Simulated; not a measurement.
# PdRh under changes of volume

One of the cells (14.811 Å³/atom); the others are scaled copies at fixed shape and fractional positions:

```xyz
2
Lattice="1.3792 0.7963 4.4952 -1.3792 0.7963 4.4952 0.0000 -1.5926 4.4952" Properties=species:S:1:pos:R:3 pbc="T T T"
Pd    0.0000    0.0000    0.0000
Rh    0.0000    0.0000    6.7429
```

The cell comes from a database or a generator and needn't be the stable form of this composition.

- Program: an electronic-structure code
- Functional: r2SCAN
- Potentials or basis: built-in PAW
- Cutoff: 500 eV (not typed: the program's choice for these potentials)
- k mesh: 11 × 11 × 11
- Occupations: fermi-dirac, width 0.05 eV
- Spin: no spin polarisation

| volume (Å³/atom) | energy over the lowest point (meV/atom) | pressure (GPa) |
| --- | --- | --- |
| 13.922 | 7.05 | 6.6 |
| 14.218 | 0.00 | 1.3 |
| 14.515 | 2.13 | -3.3 |
| 14.811 | 12.30 | -7.4 |
| 15.107 | 29.49 | -11.0 |
| 15.403 | 52.84 | -14.1 |
| 15.699 | ? | ? |

Task: What does the run at 15.699 Å³/atom give?

Result: Energy over the lowest point 81.52 meV/atom; pressure -16.8 GPa.

Worked out: A Birch-Murnaghan fit of order 3 (a polynomial in V^(-2/3)) to the other rows has its minimum at 14.29 Å³/atom with B0 = V·E''(V) = 231 GPa and B' = 5.4 at fixed shape and positions, which overstates the stiffness. It gives 81.57 meV/atom at 15.699 Å³/atom, against the run's 81.52, and -dE/dV = -16.9 GPa, against -16.8.

Energies are extrapolated to zero smearing.

Caveats: the PAW data sets come from PBE, with cores solved anew for the run's functional, which leaves a small shift of forces and pressure.

Run times: 7 timed runs behind this (r2SCAN single point; inputs of 2 atoms) needed 7.6 to 13 s of wall time each (median 9.6 s), on one thread of Intel Xeon at 2.3 GHz. Launch command: `dft run input.yaml --threads 1 --pin off --max-ram 3584MiB --backend cpu --events-out ev --progress --plain --runs-dir out`. The hosts were shared, and the program was a development build.
